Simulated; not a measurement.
**YTl: a sweep of one setting**

```
Y Tl
1.0
     3.75100    0.00000    0.00000
     0.00000    3.75100    0.00000
     0.00000    0.00000    3.75100
Y Tl
1 1
Direct
  0.50000 0.50000 0.50000
  0.00000 0.00000 0.00000
```

Atoms are numbered in the order listed.

The cell is COD entry 1527195, as deposited and not checked against the literature; nothing was relaxed.

Spin–orbit coupling is left out, though it moves levels of the heavy atoms by tenths of an eV or more.

Computed with DFT, PBE, all-electron LAPW, scalar-relativistic.

Settings: a Γ-centred 11×11×11 k mesh, Fermi–Dirac smearing of 0.08 eV, basis error target 0.25 meV/atom, no spin polarisation. One setting is then changed at a time.

```tsv
filling	energy at zero smearing less the base's (meV/atom)	P (GPa)	cutoff chosen (eV)
Fermi–Dirac 0.08 eV (base)	0.0	2.41	200
tetrahedron	?	–	200
cold 0.15 eV	0.0	2.35	200
Gaussian 0.2 eV	0.0	2.41	200
Gaussian 0.05 eV	-0.1	2.32	200
Fermi–Dirac 0.01 eV	0.0	2.32	200
```

**Question.** Give the missing entry: row "tetrahedron", column "energy at zero smearing less the base's (meV/atom)".

**Answer.** 1.4.

Cost: 6 timed runs behind this (inputs of 2 atoms) needed 18 to 32 s of wall time each (median 20 s), on one thread (processor not recorded). The program was a development build.
